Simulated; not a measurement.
# GdSe: the cost of one run

Computed with an electronic-structure code (DFT PBE+U, PAW, plane waves, scalar-relativistic; U − J = 5.1 eV on Gd f, unless a step's input says otherwise).

## 1. The structure to begin with

It takes space group Fm-3m (No. 225, cubic). Conventional cell: a = 5.771 Å, b = 5.771 Å, c = 5.771 Å, α = 90.00°, β = 90.00°, γ = 90.00°. Gd (site symmetry m-3m) is surrounded by 6 Se at 2.89 Å. Around Se (site symmetry m-3m) lie 6 Gd at 2.89 Å.

Coordinates:

```cif
data_structure
_symmetry_space_group_name_H-M 'Fm-3m'
_symmetry_Int_Tables_number 225
_cell_length_a 5.7710
_cell_length_b 5.7710
_cell_length_c 5.7710
_cell_angle_alpha 90.000
_cell_angle_beta 90.000
_cell_angle_gamma 90.000
_cell_volume 192.20
loop_
_atom_site_label
_atom_site_type_symbol
_atom_site_symmetry_multiplicity
_atom_site_Wyckoff_symbol
_atom_site_fract_x
_atom_site_fract_y
_atom_site_fract_z
_atom_site_occupancy
Gd1 Gd 4 a 0.00000 0.00000 0.00000 1
Se1 Se 4 b 0.00000 0.50000 0.00000 1
```

Labels such as Se4 number the atoms in the order of the input file.

The first starts: parallel moments, plain SCF; opposed moments +-, plain SCF; no spin polarisation; spin on, no moments given (the program may seed its own), plain SCF. Further starts follow from what these give.

A plain SCF has the search for lower states switched off and ends at the first converged state. 

Moments by site are taken inside atomic spheres; the rest lies between them.

## 2. Parallel moments, plain SCF

input.yaml reads:

```yaml
crystal:
  lattice:
    - [0.0, -2.8855, -2.8855]
    - [-5.771, -2.8855, -2.8855]
    - [0.0, 2.8855, -2.8855]
  atoms:
    - { symbol: Gd, position: [0.0, 0.0, 0.0], spin: 7.0 }
    - { symbol: Gd, position: [0.0, 0.5, 0.5], spin: 7.0 }
    - { symbol: Se, position: [0.5, 0.0, 0.5] }
    - { symbol: Se, position: [0.5, 0.5, 0.0] }
magnetization:
  spin_polarized: true
hamiltonian:
  xc: pbe
  pseudopotentials: { kind: paw }
  hubbard: { sites: [{ species: Gd, l: f, u_eff: 5.1 }] }
basis:
  ecutwfc: 420
kpoints:
  mp_grid: { grid: [7, 4, 6] }
scf:
  occupations: { method: gaussian, width: 0.05 }
  lower_state_search: "off"
output:
  forces: true
  stress: true
```

The run is started by

```console
> dft run input.yaml --threads 2 --pin off --max-ram 5120MiB --backend cpu --events-out ev --progress --plain --runs-dir out
```

**Question.** How long does this run take on 2 threads of Arm Neoverse V1, shared host, and how much memory does it need?

About 33 s, with a peak of 0.85 GiB.
